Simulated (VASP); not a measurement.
# BAs in VASP: convergence with PREC

The system is BAs.

```xyz
2
Lattice="0.0000 2.3885 2.3885 2.3885 0.0000 2.3885 2.3885 2.3885 0.0000" Properties=species:S:1:pos:R:3 pbc="T T T"
As    3.5742    3.5967    3.5782
B    -0.0089    0.0224   -0.0019
```

The cell isn't the ideal one: atoms moved at random, drawn with an rms of 0.02 Å.

| Quantity | Value |
| --- | --- |
| Program | VASP 6.6.1 |
| Task | single point |
| Functional | PBE |
| Potentials or basis | VASP PAW PBE potentials, release 64 (As, B) |
| Cutoff | 500 eV |
| k mesh | 7 × 7 × 7 |
| Occupations | gaussian, width 0.02 eV |
| Spin | no spin polarisation |

These are the settings of the first run; the series varies PREC, with any setting tied to it.

Hardware: 1 thread of AMD EPYC 9R45 (Zen 5), on a shared host.

```tsv
PREC	energy less the tightest run, at zero smearing (meV/atom)	SCF cycles	CPU time (s)	peak memory (GiB)
Low	-0.04	12	9.4	0.1
Medium	0.00	12	9.3	0.11
Single	0.00	12	25	0.11
Normal	0.00	12	9.4	0.12
High	0.00	12	24	0.12
Accurate	0.00	12	25	0.15
```

Against the tightest run, the energy stays within 1 meV/atom from Low on. The tightest run that finished is the yardstick and may itself not be fully converged.
